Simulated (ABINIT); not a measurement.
Input of an ABINIT 10.8.3 (patched build) run:

The input run.abi:

```
# Datasets
ndtset 2

# Pseudopotentials
pp_dirpath "./"
pseudos "As.LDA_PW-JTH.xml, Ti.LDA_PW-JTH.xml"

# Structure
acell 3.6801875022 3.6801875022 6.02366704 Angstrom
rprim
     1.0000000000     0.0000000000     0.0000000000
    -0.5000000000     0.8660254038     0.0000000000
     0.0000000000     0.0000000000     1.0000000000
ntypat 2
znucl 33 22
natom 4
typat 1 1 2 2
xred
            1/3            2/3            1/4
            2/3            1/3            3/4
            0.0            0.0            0.0
            0.0            0.0            1/2

# Plane-wave basis
ecut 13.0
pawecutdg 26.0

# Exchange and correlation
ixc 7

# SCF cycle
nstep 80

# Output
iomode 3
prteig 0
prtebands 0
prtwf 0

# Dataset 1: electrons
kptopt1 1
ngkpt1 6 6 4
nshiftk1 1
shiftk1 0.0 0.0 0.0
nband1 33
occopt1 3
tsmear1 0.00183747
tolvrs1 1.0e-10
prtden1 1

# Dataset 2: positron in the electrons' density
positron2 1
ixcpositron2 31
getden2 1
kptopt2 0
nkpt2 1
kpt2 0.0 0.0 0.0
nband2 1
occopt2 2
occ2 1.0
posocc2 1.0
toldfe2 1.0e-7
nline2 10
nnsclo2 2
optforces2 0
optstress2 0
prtden2 0
```

Potentials or basis: JTH PAW LDA v2.0.

The run is started by

```sh
$ abinit run.abi > log 2>&1
```

**Question.** Estimate the positron lifetime, core in the independent-particle model.

**Answer.** 173 ps.

**Question.** What does it give for the positron lifetime?

**Answer.** 173 ps.

**Question.** Predict the band gap on the k mesh.

**Answer.** None (metal or under the smearing width).

**Question.** Predict the pressure.

**Answer.** -6.6 GPa.

Stress tensor (GPa, compression positive):
```
-6.97  0.00  0.00
 0.00 -6.97  0.00
 0.00  0.00 -5.88
```

Caveat: the PAW basis is incomplete for the positron.

Run time: the ABINIT run behind this (4 atoms in its input) took 38 s of wall time on one thread of Arm Neoverse V1. The host was shared, so the time is rough.
